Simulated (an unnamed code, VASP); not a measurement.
**ZrS2 in VASP and in the unnamed code**

Contents of INCAR:

```
PREC     = Accurate       # precision mode
ENCUT    = 520            # plane-wave cutoff, eV
EDIFF    = 1E-6           # SCF threshold, eV
ISMEAR   = 0              # smearing method
SIGMA    = 0.05           # smearing width, eV
LREAL    = F              # projectors in reciprocal space
LASPH    = T              # aspherical terms in the spheres
NELM     = 100            # most SCF steps
ALGO     = Fast           # electronic algorithm
ISIF     = 2              # what is computed and relaxed
LWAVE    = F              # write WAVECAR
LCHARG   = F              # write CHGCAR
GGA      = PE             # functional
IVDW     = 12             # dispersion correction
NBANDS   = 33             # bands
```

KPOINTS

```
Automatic mesh
0
Gamma
  8 6 4
```

Contents of POSCAR:

```
ZrS2
1.0
   -3.6237530547     -0.0127252752      0.0919994650
    0.1448020169     -0.0939454985     -5.7610020770
   -0.0220408232     -6.3835357174     -0.1033825627
Zr S
2 4
Direct
   -0.0137435047      1.0012809455     -0.0036512672
    0.4862656329      1.0082384137      0.4926543918
    0.5163824792      0.7452061155      0.1630052374
    0.0608215811      0.7428305112      0.6922780969
    0.0074956199      0.2302648459      0.3386799487
    0.4427781915      0.2721791682      0.8170335924
```

Input for the unnamed code:

```yaml
crystal:
  lattice:
    - [-3.6237530547, -0.0127252752, 0.091999465]
    - [0.1448020169, -0.0939454985, -5.761002077]
    - [-0.0220408232, -6.3835357174, -0.1033825627]
  atoms:
    - { symbol: Zr, position: [-0.0137435047, 1.0012809455, -0.0036512672] }
    - { symbol: Zr, position: [0.4862656329, 1.0082384137, 0.4926543918] }
    - { symbol: S, position: [0.5163824792, 0.7452061155, 0.1630052374] }
    - { symbol: S, position: [0.0608215811, 0.7428305112, 0.6922780969] }
    - { symbol: S, position: [0.0074956199, 0.2302648459, 0.3386799487] }
    - { symbol: S, position: [0.4427781915, 0.2721791682, 0.8170335924] }
basis:
  ecutwfc: 420
kpoints:
  mp_grid: { grid: [8, 6, 4] }
hamiltonian:
  xc: pbe
  dispersion: d3bj
scf:
  occupations: { method: gaussian, width: 0.05 }
output:
  forces: true
  stress: true
  eigenvalues: true
```

Change from the starting cell: all atoms moved at random, sigma 0.1 Å a component, cell strained at random, sigma 0.03.

Alike in both runs: task single point; functional PBE; dispersion D3(BJ); k mesh 8 × 6 × 4; occupations gaussian, width 0.05 eV; no spin polarisation.

|  | VASP | unnamed code |
| --- | --- | --- |
| version | VASP 6.6.1 | unnamed code |
| potentials or method | VASP PAW PBE potentials, release 64 (Zr_sv, S) | scalar-relativistic, plane waves, PAW |
| plane-wave cutoff (eV) | 520 | 420 |
| valence electrons in the cell | 48 | 48 |

The unnamed code gave:

| Property | Result |
| --- | --- |
| gap on the k mesh at the Fermi level (eV) | 0.67 |
| least direct gap on the mesh (eV) | 1.11 |
| pressure (GPa) | 1.6 |
| largest component of the traceless stress (GPa) | 7.36 |
| rms of the force components (eV/Å) | 0.791 |

Question: Which values does VASP return?

Answer: gap on the k mesh at the Fermi level (eV): 0.68; least direct gap on the mesh (eV): 1.12; pressure (GPa): 1.6; largest component of the traceless stress (GPa): 7.37; rms of the force components (eV/Å): 0.793.

Atom by atom the forces differ by 0.003 eV/Å (rms over components). With one functional, cell and mesh, what is left measures potentials, basis and numerics.

Caveats: forces of over 1 eV/Å show positions far from the minimum, so gaps and moduli don't describe the material at rest. A k mesh can miss the band edges.

Time and hardware:

|  | VASP | unnamed code |
| --- | --- | --- |
| wall time | not given | 45 s |
| run on | 1 core | 1 thread |
| processor | AMD EPYC 7R13 (Zen 3) | Intel Xeon Platinum 8259CL (Skylake/Cascade Lake) |
| launch command | `mpirun -np 1 vasp_std > vasp.out` | `dft run input.yaml --threads 1 --pin off --max-ram 2560MiB --backend cpu --events-out ev --progress --plain --runs-dir out` |

Each run was timed once on a host shared with other jobs, which can slow it. A run may also have computed things that aren't shown. The unnamed code was a development build.
